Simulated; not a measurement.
The system is WO3.

```
CELL_PARAMETERS angstrom
3.80620 0.00000 0.00000
0.00000 3.80620 0.00000
0.00000 0.00000 3.80620
ATOMIC_POSITIONS crystal
W 0.00000 0.00000 0.00000
O 0.50000 0.00000 0.00000
O 0.00000 0.50000 0.00000
O 0.00000 0.00000 0.50000
```

The cell comes from a database or a generator and needn't be the stable form of this composition.

Base run:

| Quantity | Value |
| --- | --- |
| Program | unnamed code |
| Functional | r2SCANh |
| Potentials or basis | built-in PAW |
| Cutoff | 500 eV (not typed: the program's choice for these potentials) |
| k mesh | 4 × 4 × 4 |
| Occupations | fermi-dirac, width 0.05 eV |
| Spin | no spin polarisation |

Its results: band gap on the k mesh 1.56 eV, indirect (least direct gap 2.65 eV); pressure -4.5 GPa.

Problem. After a change of settings the same cell gave: band gap on the k mesh 1.59 eV, indirect (least direct gap 2.70 eV); pressure -8.2 GPa. Which change was it?
A. functional from r2SCANh to HSEsol; cutoff from 500 eV (not typed: the program's choice for these potentials) to 420 eV (not typed: the program's choice for these potentials)
B. functional from r2SCANh to HSE06; cutoff from 500 eV (not typed: the program's choice for these potentials) to 420 eV (not typed: the program's choice for these potentials)
C. functional from r2SCANh to HSE03; cutoff from 500 eV (not typed: the program's choice for these potentials) to 420 eV (not typed: the program's choice for these potentials)
D. functional from r2SCANh to B3LYP; cutoff from 500 eV (not typed: the program's choice for these potentials) to 420 eV (not typed: the program's choice for these potentials)

Solution. A.

Caveats: spin-orbit coupling is left out, which moves the levels of the heavy elements; the PAW data sets come from PBE, with cores solved anew for the run's functional, which leaves a small shift of forces and pressure; the thresholds are loose for stress.

Wall-clock times with 4 atoms in the input: r2SCANh band structure, 24 s; HSE03 band structure, 50 s; HSEsol band structure, 54 s; B3LYP band structure, 66 s; HSE06 band structure, 71 s. They ran on one NVIDIA H100 GPU, with 2 threads of AMD EPYC 7R13 (Zen 3). The times give a sense of scale, and aren't a controlled comparison. The hosts were shared, so the times are rough. The program was a development build.
